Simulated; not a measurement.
Input and command of a plane-wave DFT calculation:

```yaml
crystal:
  lattice:
    - [-3.3465310252, 0.0, 0.0]
    - [-1.6732655126, -2.8981808824, 0.0]
    - [-1.0039593076, 0.0, 11.6642358425]
  atoms:
    - { symbol: Hf, position: [0.5997913764, 0.6666666667, 0.2229176343] }
    - { symbol: Hf, position: [0.116458043, 0.3333333333, 0.7229176343] }
    - { symbol: Hf, position: [0.388961957, 0.6666666667, 0.9256823657] }
    - { symbol: Hf, position: [0.2056286236, 0.3333333333, 0.4256823657] }
    - { symbol: S, position: [-0.02229, 1.0, 0.0743] }
    - { symbol: S, position: [-0.17229, 0.0, 0.5743] }
basis:
  ecutwfc: 420
kpoints:
  mp_grid: { grid: [16, 16, 4] }
hamiltonian:
  xc: pbesol
scf:
  occupations: { method: gaussian, width: 0.15 }
output:
  forces: true
  stress: true
  eigenvalues: true
```

```bash
dft run input.yaml --threads 2 --pin off --max-ram 5120MiB --backend cpu --events-out ev --progress --plain --runs-dir out
```

Processor: Intel(R) Xeon(R) 6975P-C (Granite Rapids), 2 threads, on a host shared with other jobs.

Estimate time, memory and problem size.

About 100 s on 2 threads of Intel(R) Xeon(R) 6975P-C (Granite Rapids), on a shared host, peak memory 2.6 GiB. It solves 70 bands at 516 k points (the mesh reduced by symmetry) with about 2237 plane waves, in 11 SCF iterations.
